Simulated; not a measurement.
TiRh, DFT, PBE, all-electron LAPW, scalar-relativistic, run on 1 thread of Arm Neoverse V1 on a shared host.

The cell is COD entry 1523124, as deposited and not checked against the literature; nothing was relaxed. The listed cell was then made from it by scaling, straining or moving an atom.

Command: `dft run input.yaml --threads 1 --pin off --max-ram 2048MiB --backend cpu --events-out ev --progress --plain --runs-dir out`

```yaml
crystal:
  lattice:
    - [3.0183358033, 0.0, 0.0]
    - [0.0, 3.0183358033, 0.0]
    - [0.0, 0.0, 3.283]
  atoms:
    - { symbol: Ti, position: [0.5, 0.5, 0.5] }
    - { symbol: Rh, position: [0.0, 0.0, 0.0] }
kpoints:
  mp_grid: { grid: [11, 11, 10] }
scf:
  occupations: { method: fermi_dirac, width: 0.05 }
hamiltonian:
  xc: pbe
  pseudopotentials: { kind: all_electron, lapw: { basis_error: 0.001 } }
output:
  forces: true
  stress: true
  eigenvalues: true
```

How large is the problem that the program sets up?

126 irreducible k-points, 281 plane waves at Γ, 24 bands.

About how long does it take, and how much memory does it use?

37 s of wall time for 10 SCF iterations, with a peak of 0.51 GiB. Times on shared machines scatter by tens of per cent.

And the same cell and mesh by PAW (frozen-core files), asked for forces, stress, eigenvalues, efg, on the same hardware?

6.5 s, peak memory 0.4 GiB.

And the same cell and mesh by all-electron PAW (datasets made for this crystal), asked for forces, stress, eigenvalues, efg, on the same hardware?

17 s, peak memory 0.56 GiB.
